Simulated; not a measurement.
Crystal: GeSe.

```
Se Ge
1.0
     0.00000    2.80845    2.80845
     2.80845    0.00000    2.80845
     2.80845    2.80845    0.00000
Se Ge
1 1
Cartesian
  2.8085 2.8085 2.8085
  0.0000 0.0000 0.0000
```

Measurements of this composition are mostly on another form, of space group No. 62.

Base run:

* Program: an electronic-structure code
* Functional: PBE
* Potentials or basis: all-electron PAW datasets made for the crystal
* Cutoff: 180 eV (chosen from the basis error)
* k mesh: 6 × 6 × 6
* Occupations: fermi-dirac, width 0.05 eV
* Spin: no spin polarisation

Its results: pressure 1.3 GPa.

Question: The run is repeated on the same cell with these changes: k mesh from 6 × 6 × 6 to 4 × 4 × 4. What comes out?

Answer: Pressure 0.5 GPa.

Caveats: some runs use coarse meshes.

Cost: of two timed runs behind this (PBE single point), the shorter took 2.7 s of wall time and the longer 4.6 s, on one thread of AMD EPYC 7R43 (Zen 3) or Intel Xeon 6975P-C (Granite Rapids). Shared hosts; development build.
